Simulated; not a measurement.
Input, command and steps of a relaxation.

```yaml
crystal:
  lattice:
    - [2.4861924857, 0.0, 0.0]
    - [-1.2430962429, 2.1531058513, 0.0]
    - [0.0, 0.0, 4.1381280782]
  atoms:
    - { symbol: C, position: [0.3333333333, 0.6666666667, 0.0627318024] }
    - { symbol: C, position: [0.6666666667, 0.3333333333, 0.5627318024] }
    - { symbol: C, position: [0.3333333333, 0.6666666667, 0.4372681976] }
    - { symbol: C, position: [0.6666666667, 0.3333333333, 0.9372681976] }
basis:
  ecutwfc: 420
kpoints:
  mp_grid: { grid: [12, 12, 6] }
hamiltonian:
  xc: pbe
scf:
  occupations: { method: gaussian, width: 0.02 }
output:
  forces: true
  stress: true
  eigenvalues: true
relax:
  adjacent_minimum: "off"
  f_tol: 0.01
  max_steps: 30
  cell: { stress_tol: 0.1, fix: [volume] }
```

```bash
dft run input.yaml --threads 1 --pin off --max-ram 2560MiB --backend cpu --events-out ev --progress --plain --runs-dir out
```

Theory: DFT PBE, scalar-relativistic, plane waves, PAW.

The volume is held at 0.97 times that of the relaxed cell.

Of 4 frames 3 are shown, positions in Å and forces in eV/Å; the SCF threshold varies from step to step. Steps run on the plane waves of an earlier cell, with a Pulay correction in the pressure. The basis is chosen afresh for the last frame, the zero of the energies, and at times for earlier ones too; energy and pressure step there, also at an unchanged geometry.

```xyz
4
Lattice="2.4862 0.0000 0.0000 -1.2431 2.1531 0.0000 0.0000 0.0000 4.1381" Properties=species:S:1:pos:R:3:forces:R:3 pbc="T T T" step=1 free_energy_over_end_meV_per_atom=0.01 pressure_GPa=13.98
C     0.0000    1.4354    0.2596    0.0000    0.0000    0.0368
C     1.2431    0.7177    2.3287    0.0000    0.0000    0.0368
C     0.0000    1.4354    1.8095    0.0000    0.0000   -0.0368
C     1.2431    0.7177    3.8785    0.0000    0.0000   -0.0368
4
Lattice="2.4857 0.0000 0.0000 -1.2429 2.1527 0.0000 0.0000 0.0000 4.1396" Properties=species:S:1:pos:R:3:forces:R:3 pbc="T T T" step=2 free_energy_over_end_meV_per_atom=0.01 pressure_GPa=13.96
C     0.0000    1.4351    0.2601    0.0000    0.0000    0.0086
C     1.2429    0.7176    2.3299    0.0000    0.0000    0.0086
C     0.0000    1.4351    1.8097    0.0000    0.0000   -0.0086
C     1.2429    0.7176    3.8796    0.0000    0.0000   -0.0086
4
Lattice="2.4860 0.0000 0.0000 -1.2430 2.1529 0.0000 0.0000 0.0000 4.1388" Properties=species:S:1:pos:R:3:forces:R:3 pbc="T T T" step=4 free_energy_over_end_meV_per_atom=0.00 pressure_GPa=13.96
C     0.0000    1.4353    0.2601    0.0000    0.0000    0.0045
C     1.2430    0.7176    2.3295    0.0000    0.0000    0.0045
C     0.0000    1.4353    1.8093    0.0000    0.0000   -0.0045
C     1.2430    0.7176    3.8788    0.0000    0.0000   -0.0045
```

Time: 9.2 s on 1 thread of Intel(R) Xeon(R) Platinum 8259CL CPU @ 2.50GHz (Skylake/Cascade Lake), on a shared host, peak memory 0.36 GiB.